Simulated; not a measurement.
A first try at a Berry-phase polarisation of MgS, space group P6_3mc, using the program through its Python package.

`mgs_berry.py`
```python
"""Berry-phase polarisation of MgS, and a Born charge from a small shift."""

import dft
import numpy as np

CUTOFF = 450
MESH = (1, 1, 1)
MAX_ITERATIONS = 65
FILLING = "fixed"

crystal = (
    dft.Lattice.of([4.034622, 0.0, 0.0], [-2.017311, 3.494085, 0.0], [0.0, 0.0, 6.432294])
    .atom("Mg", [2 / 3, 1 / 3, 0.495755])
    .atom("Mg", [1 / 3, 2 / 3, 0.995755])
    .atom("S", [1 / 3, 2 / 3, 0.379244])
    .atom("S", [2 / 3, 1 / 3, 0.879244])
)

def solve(structure):
    return (
        structure.calculation()
        .functional(dft.Functional.PBESOL)
        .pseudopotentials("paw")
        .basis(CUTOFF)
        .kpoints(*MESH)
        .scf(max_iterations=MAX_ITERATIONS)
        .occupations(FILLING)
        .polarization()
        .run()
        .polarization()
    )


vectors = np.array(crystal.lattice.vectors)
shifted = crystal.move(1, to=np.array(crystal.sites[1].position) + 0.03 * np.linalg.inv(vectors)[2])
before, after = solve(crystal), solve(shifted)
for label, p in (("as typed", before), ("shifted", after)):
    print(label, "reduced polarisation:", [round(axis.reduced, 4) for axis in p.axes], "modulo", p.modulus)
# take the change on the nearest branch, then turn it into a dipole per cell
change = np.array([b.reduced - a.reduced for a, b in zip(before.axes, after.axes)])
change -= before.modulus * np.round(change / before.modulus)
dipole = change @ vectors
print("dipole change (e A):", np.round(dipole, 4) + 0.0)
print("column of the Born charge of", crystal.sites[1].symbol, "for a shift along z:", np.round(dipole / 0.03, 2) + 0.0)
```

```console
$ python mgs_berry.py
Traceback (most recent call last):
  File "mgs_berry.py", line 36, in <module>
    before, after = solve(crystal), solve(shifted)
                    ~~~~~^^^^^^^^^
  File "mgs_berry.py", line 29, in solve
    .run()
     ~~~^^
  ...
dft.RefusalError: inconsistent input (output.polarization.axes, kpoints.mp_grid): the SCF mesh [1, 1, 1] has one point along b1, and a string of one point is the single-point formula of a large cell, not a Berry phase — drop the axis, sample it with more points, or give output.polarization.string_points
```
(Library frames cut from the traceback.)

Why does it end like this?

The fault: a single k-point is too coarse for this small cell. The change:

```diff
--- before
+++ after
@@ -6,3 +6,3 @@
 CUTOFF = 450
-MESH = (1, 1, 1)
+MESH = (6, 6, 4)
 MAX_ITERATIONS = 65
@@ -24,3 +24,3 @@
         .basis(CUTOFF)
-        .kpoints(*MESH)
+        .kpoints(*MESH, center="gamma")
         .scf(max_iterations=MAX_ITERATIONS)
```

After the fix:

Output of `python mgs_berry.py`:
```text
as typed reduced polarisation: [16.0, 16.0, 22.468] modulo 2
shifted reduced polarisation: [16.0, 16.0, 22.4771] modulo 2
dipole change (e A): [0.     0.     0.0584]
column of the Born charge of Mg for a shift along z: [0.   0.   1.95]
```

Caveats:
- This cell is a computed structure, which may not be the phase found in nature.
- Polarisation is defined up to a quantum, so only the change along a continuous path has meaning.
- Wall time of the script: 20 s on 1 thread of Arm Neoverse V1, on a shared host, peak memory 0.33 GiB.
